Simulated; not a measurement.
**Te$_{4}$Mo$_{3}$ at several levels of theory**

One geometry, relaxed with PBE, and single points on it; plane waves with PAW potentials, scalar-relativistic unless the row names spin-orbit coupling. No spin polarisation. Meshes are on the primitive cell of 14 atoms. Gaps are the least over mesh and band path; pressure is positive in compression. Smearing is Gaussian, 0.10 eV.

```xyz
14
Lattice="5.1695 2.9846 3.9902 -5.1695 2.9846 3.9902 0.0000 -5.9693 3.9902" Properties=species:S:1:pos:R:3 pbc="T T T"
Te    0.0000    0.0000    3.4118
Te    0.0000    0.0000    8.5588
Te    1.3698    3.0406    6.9467
Te   -3.3181   -0.3340    6.9467
Te    1.9483   -2.7066    6.9467
Te   -1.3698   -3.0406    5.0239
Te    3.3181    0.3340    5.0239
Te   -1.9483    2.7066    5.0239
Mo    3.6214    3.1161    5.1340
Mo   -4.5093    1.5782    5.1340
Mo    0.8879   -4.6943    5.1340
Mo   -3.6214   -3.1161    6.8366
Mo    4.5093   -1.5782    6.8366
Mo   -0.8879    4.6943    6.8366
```

| level | cutoff (eV) | k mesh | gap (eV) | pressure (GPa) | rough cost with bands (core-min) |
| --- | --- | --- | --- | --- | --- |
| PBE | 420 | 6×6×6 | 0 | 0.0 | 23 |

Task: What do r2SCAN, LDA give on the same cell?

Result:
```
 level cutoff (eV) k mesh gap (eV) pressure (GPa) rough cost with bands (core-min)
r2SCAN          500   6×6×6         0            -1.0                                40
   LDA          420   6×6×6         0            -5.7                                23
```

Spin-orbit coupling is left out except in a row that names it, which matters for the bands of heavy elements.

Hardware used for the timed runs behind this: 4 threads of Arm Neoverse N1. The hosts were shared, and the program was a development build.
